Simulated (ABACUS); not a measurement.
# TlCl (Pm-3m) in ABACUS: reference runs

How does TlCl come out in PBEsol? The cell is run as given.

All numbers are computed with ABACUS 3.10.1; they aren't measurements. Logs are shortened: lines on timing, memory, paths and dates and some standing lists are left out, and cuts for length are marked.

## (1) The structure

It takes space group Pm-3m (No. 221, cubic). The conventional cell has a = 3.834 Å, b = 3.834 Å, c = 3.834 Å, α = 90.00°, β = 90.00°, γ = 90.00°. Tl (site symmetry m-3m) has 8 Cl at 3.32 Å as nearest neighbours. Cl (site symmetry m-3m) is surrounded by 8 Tl at 3.32 Å.

## (2) Single point, PBEsol

Contents of INPUT:

```
INPUT_PARAMETERS
suffix              TlCl
calculation         scf
basis_type          pw
pseudo_dir          ./
symmetry            1
dft_functional      pbesol
ecutwfc             61
pseudo_rcut         7
nspin               1
nbands              14
ks_solver           dav
smearing_method     fd
smearing_sigma      0.00367493
scf_thr             1e-08
scf_nmax            100
mixing_type         broyden
mixing_beta         0.7
cal_force           1
cal_stress          1
kpar                4
```

Contents of STRU:

```
ATOMIC_SPECIES
Tl 204.3800 Tl.upf
Cl 35.4500 Cl.upf

LATTICE_CONSTANT
1.8897261246

LATTICE_VECTORS
3.8340000000 0.0000000000 0.0000000000
0.0000000000 3.8340000000 0.0000000000
0.0000000000 0.0000000000 3.8340000000

ATOMIC_POSITIONS
Direct

Tl
0.0
1
0.0000000000 0.0000000000 0.0000000000 1 1 1

Cl
0.0
1
0.5000000000 0.5000000000 0.5000000000 1 1 1
```

Contents of KPT:

```
K_POINTS
0
Gamma
7 7 7 0 0 0
```

Potentials or basis: PseudoDojo NC SR 0.4.1 PBEsol standard, plane waves.

Started as:

```
$ OMP_NUM_THREADS=1 mpirun -np 4 abacus > log
```

running log:

```text
ABACUS v3.10.1

               Atomic-orbital Based Ab-initio Computation at UStc

 ------------------------------------------------------------------------------------

 READING GENERAL INFORMATION
                           global_out_dir = OUT.TlCl/
                           global_in_card = INPUT
                               pseudo_dir = ./
[... 8 lines left out ...]

 READING ATOM TYPE 1
                               atom label = Tl
                      L=0, number of zeta = 1
                      L=1, number of zeta = 1
                      L=2, number of zeta = 1
             number of atom for this type = 1

 READING ATOM TYPE 2
                               atom label = Cl
                      L=0, number of zeta = 1
                      L=1, number of zeta = 1
                      L=2, number of zeta = 1
             number of atom for this type = 1

                        TOTAL ATOM NUMBER = 2
DIRECT COORDINATES
    atom                   x                   y                   z     mag                  vx                  vy                  vz
taud_Tl1            0.0000000000        0.0000000000        0.0000000000  0.0000        0.0000000000        0.0000000000        0.0000000000
taud_Cl1            0.5000000000        0.5000000000        0.5000000000  0.0000        0.0000000000        0.0000000000        0.0000000000

                          Volume (Bohr^3) = 380.323
                             Volume (A^3) = 56.358

 Lattice vectors: (Cartesian coordinate: in unit of a_0)
               +3.834                  +0                  +0
                   +0              +3.834                  +0
                   +0                  +0              +3.834
 Reciprocal vectors: (Cartesian coordinate: in unit of 2 pi/a_0)
            +0.260824                  -0                  +0
                   -0           +0.260824                  -0
                   +0                  -0           +0.260824
 The esolver type has been set to : ksdft_pw

                PAO radial cut off (Bohr) = 7

 Read in pseudopotential file is Tl.upf
                     pseudopotential type = NC
          exchange-correlation functional = PBESOL
                 nonlocal core correction = 1
                        valence electrons = 13
                                     lmax = 2
                           number of zeta = 3
                     number of projectors = 6
                           L of projector = 0
[... 5 lines left out ...]
                PAO radial cut off (Bohr) = 7

 Read in pseudopotential file is Cl.upf
                     pseudopotential type = NC
          exchange-correlation functional = PBESOL
                 nonlocal core correction = 1
                        valence electrons = 7
                                     lmax = 2
                           number of zeta = 2
[... 5 lines left out ...]
                           L of projector = 2
                           L of projector = 2
     initial pseudo atomic orbital number = 13

 SETUP THE ELECTRONS NUMBER
            electron number of element Tl = 13
      total electron number of element Tl = 13
            electron number of element Cl = 7
      total electron number of element Cl = 7
            AUTOSET number of electrons:  = 20
                           occupied bands = 10
                                   NBANDS = 14
                                   NLOCAL = 18

%%%%%%%%%%%%%%%%%%%%%%%%%%%%%%%%%%%%%%%%%%%%%%%%%%%%%%%%%%%%%%%%%%%%%%%%%%%%%%%%%%%%%%%%%%%%%%%%%%%%%%%%%%
 Warning: the number of valence electrons in pseudopotential > 3 for Tl: [Xe] 4f14 5d10 6s2 6p1
 Pseudopotentials with additional electrons can yield (more) accurate outcomes, but may be less efficient.
 If you're confident that your chosen pseudopotential is appropriate, you can safely ignore this warning.
%%%%%%%%%%%%%%%%%%%%%%%%%%%%%%%%%%%%%%%%%%%%%%%%%%%%%%%%%%%%%%%%%%%%%%%%%%%%%%%%%%%%%%%%%%%%%%%%%%%%%%%%%%

 SETUP THE PLANE WAVE BASIS
 energy cutoff for charge/potential (unit:Ry) = 244
            fft grid for charge/potential = [ 40, 40, 40 ]
                        fft grid division = [ 1, 1, 1 ]
        big fft grid for charge/potential = [ 40, 40, 40 ]
                                     nbxx = 64000
                                     nrxx = 64000

 SETUP PLANE WAVES FOR CHARGE/POTENTIAL
                    number of plane waves = 24405
                         number of sticks = 1009

 PARALLEL PW FOR CHARGE/POTENTIAL
     PROC   COLUMNS(POT)             PW
        1           1009          24405
 --------------- sum -------------------
        1           1009          24405
                            number of |g| = 273
                                  max |g| = 22.0415
                                  min |g| = 0

----------- Double Check Mixing Parameters Begin ------------
mixing_type: broyden
mixing_beta: 0.7
mixing_gg0: 1
mixing_gg0_min: 0.1
mixing_ndim: 8
----------- Double Check Mixing Parameters End ------------

 LATTICE VECTORS: (CARTESIAN COORDINATE: IN UNIT OF A0)
               +3.834                  +0                  +0
                   +0              +3.834                  +0
                   +0                  +0              +3.834
                       right hand lattice = 1
                                   NORM_A = 3.834
                                   NORM_B = 3.834
                                   NORM_C = 3.834
                           ALPHA (DEGREE) = 90
                           BETA  (DEGREE) = 90
                           GAMMA (DEGREE) = 90

 The lattice vectors have been changed (STRU_SIMPLE.cif)

(for optimal symmetric configuration:)
                             BRAVAIS TYPE = 1
                     BRAVAIS LATTICE NAME = 01. Cubic P (simple)
                                    ibrav = 1
                                    IBRAV = 1
                                  BRAVAIS = SIMPLE CUBIC
                       LATTICE CONSTANT A = 3.834
Original cell was already a primitive cell.
                        ROTATION MATRICES = 48
[... 6 lines left out ...]
                                    nspin = 1
                   Input type of k points = Monkhorst-Pack(Gamma)
                                   nkstot = 343
                       right hand lattice = 1
(for reciprocal lattice: )
                             BRAVAIS TYPE = 1
                     BRAVAIS LATTICE NAME = 01. Cubic P (simple)
                                    ibrav = 1
                       right hand lattice = 1
(for k-lattice: )
                             BRAVAIS TYPE = 1
                     BRAVAIS LATTICE NAME = 01. Cubic P (simple)
                                    ibrav = 1
                       right hand lattice = 1
                        ROTATION MATRICES = 48
                               nkstot_ibz = 20
K-POINTS REDUCTION ACCORDING TO SYMMETRY
     IBZ    DIRECT_X    DIRECT_Y    DIRECT_Z  WEIGHT  ibz2bz
       1  0.00000000  0.00000000  0.00000000  0.0029       0
       2  0.14285714  0.00000000  0.00000000  0.0175       1
       3  0.28571429  0.00000000  0.00000000  0.0175       2
       4  0.42857143  0.00000000  0.00000000  0.0175       3
       5  0.14285714  0.14285714  0.00000000  0.0350       8
       6  0.28571429  0.14285714  0.00000000  0.0700       9
[... 12 lines left out ...]
      19  0.42857143  0.28571429  0.42857143  0.0700     122
      20  0.42857143  0.42857143  0.42857143  0.0233     171

                               nkstot now = 20
[... K-POINTS DIRECT COORDINATES: 20 rows ...]

           k-point number in this process = 5
       minimum distributed K point number = 5
[... stars of the k points ...]

[... K-POINTS CARTESIAN COORDINATES: 5 rows ...]

[... K-POINTS DIRECT COORDINATES: 5 rows ...]

 SETUP PLANE WAVES FOR WAVE FUNCTIONS
     energy cutoff for wavefunc (unit:Ry) = 61
              fft grid for wave functions = [ 40, 40, 40 ]
                    number of plane waves = 3575
                         number of sticks = 285

 PARALLEL PW FOR WAVE FUNCTIONS
     PROC   COLUMNS(POT)             PW
        1            285           3575
 --------------- sum -------------------
        1            285           3575

 SETUP NONLOCAL PSEUDOPOTENTIALS IN PLANE WAVE BASIS
 Tl non-local projectors:
 projector 1 L=0
 projector 2 L=0
 projector 3 L=1
 projector 4 L=1
 projector 5 L=2
 projector 6 L=2
 Cl non-local projectors:
 projector 1 L=0
 projector 2 L=0
 projector 3 L=1
 projector 4 L=1
 projector 5 L=2
 projector 6 L=2
      TOTAL NUMBER OF NONLOCAL PROJECTORS = 36

 Init Non-Local PseudoPotential table :
 Init Non-Local-Pseudopotential done.

                                     npwx = 3071

 Make real space PAO into reciprocal space.
       max mesh points in Pseudopotential = 701
     dq(describe PAO in reciprocal space) = 0.01
                                    max q = 942

 number of pseudo atomic orbitals for Tl is 3
WARNING: norm of atomic wavefunction # 1 of atomic type Tl is 0.999999, renormalized
WARNING: norm of atomic wavefunction # 2 of atomic type Tl is 0.999674, renormalized
WARNING: norm of atomic wavefunction # 3 of atomic type Tl is 0.976358, renormalized

 number of pseudo atomic orbitals for Cl is 2
WARNING: norm of atomic wavefunction # 2 of atomic type Cl is 0.999908, renormalized

 -------------------------------------------
 SELF-CONSISTENT
 -------------------------------------------
                                 init_chg = atomic

 PW ALGORITHM --------------- ION=   1  ELEC=   1--------------------------------
 Notice: Threshold on eigenvalues was too large.
 hsover_error=0.2 > DRHO=0.0917105
 Origin diag ethr = 0.01
 New diag ethr = 0.000458553

 Density error is 0.0902951076592
                          Error Threshold = 0.000458552586551
----------------------------------------------------------
     Energy           Rydberg                 eV
----------------------------------------------------------
 E_KohnSham     -154.2042658489      -2098.0566714521
 E_Harris       -154.6796000312      -2104.5239247857
 E_Fermi        0.4466220867         6.0766052317
----------------------------------------------------------
[... 75 lines left out ...]
 Density error is 4.19731306776e-09
                          Error Threshold = 9.01989553205e-11
----------------------------------------------------------
     Energy           Rydberg                 eV
----------------------------------------------------------
 E_KohnSham     -154.2316935844      -2098.4298449384
 E_KS(sigma->0) -154.2316935844      -2098.4298449384
 E_Harris       -154.2318582575      -2098.4320854309
 E_band         -2.7111016736        -36.8864306184
 E_one_elec     -29.4820427304       -401.1237698133
 E_Hartree      27.6208627581        375.8011171858
 E_xc           -46.8548417078       -637.4928261143
 E_Ewald        -105.5156719043      -1435.6143661965
 E_entropy(-TS) -0.0000000000        -0.0000000000
 E_descf        0.0000000000         0.0000000000
 E_exx          0.0000000000         0.0000000000
 E_Fermi        0.4699882096         6.3945176428
----------------------------------------------------------

 charge density convergence is achieved
 final etot is -2098.4298449 eV
 EFERMI = 6.3945176428 eV

 STATE ENERGY(eV) AND OCCUPATIONS    NSPIN == 1
 1/5 kpoint (Cartesian) = 0.0000 0.0000 0.0000 (3071 pws)
       1       -8.47578     0.00583090
       2       -4.61052     0.00583090
       3       -4.61052     0.00583090
       4       -4.36172     0.00583090
       5       -4.36172     0.00583090
       6       -4.36172     0.00583090
       7       0.657536     0.00583090
       8        3.75158     0.00583090
       9        3.75158     0.00583090
      10        3.75158     0.00583090
      11        12.9158    1.32573e-59
      12        12.9158    1.32573e-59
      13        13.0309    1.32670e-60
      14        13.0309    1.32670e-60
[... 49 lines left out ...]
 5/5 kpoint (Cartesian) = 0.037261 0.037261 0.0000 (3051 pws)
       1       -8.38768      0.0699708
       2       -4.58999      0.0699708
       3       -4.55681      0.0699708
       4       -4.38952      0.0699708
       5       -4.37818      0.0699708
       6       -4.37304      0.0699708
       7       0.404305      0.0699708
       8        3.44555      0.0699708
       9        3.89666      0.0699708
      10        4.38148      0.0699708
      11        10.8437    1.58284e-40
      12        11.5151    2.33268e-46
      13        12.6635    2.47282e-56
      14        13.7018    2.36838e-65

------------------------------------------------------------------------------------------
 TOTAL-FORCE (eV/Angstrom)
------------------------------------------------------------------------------------------
                       Tl1         0.0000000000         0.0000000000         0.0000000000
                       Cl1         0.0000000000         0.0000000000         0.0000000000
------------------------------------------------------------------------------------------

----------------------------------------------------------------
 TOTAL-STRESS (KBAR)
----------------------------------------------------------------
       -13.9582043091         0.0000000000        -0.0000000000
         0.0000000000       -13.9582043091         0.0000000000
        -0.0000000000         0.0000000000       -13.9582043091
----------------------------------------------------------------
 TOTAL-PRESSURE: -13.958204 KBAR

 --------------------------------------------
 !FINAL_ETOT_IS -2098.4298449383795742 eV
 --------------------------------------------
```

It took 7 s on 4 MPI ranks of Intel Xeon Platinum 8259CL at 2.50GHz (Skylake/Cascade Lake), shared host; peak memory 0.32 GiB.

What came out:

```yaml
Free_energy: -2098.4298 eV
Pressure: -1.4 GPa
Band_gap_on_the_k_mesh: 2.42 eV, direct
```

Caveat: spin-orbit coupling is left out, which as a rule narrows the gap of such compounds by several tenths of an eV; an odd mesh through Γ misses points on the zone boundary, where band edges often lie.
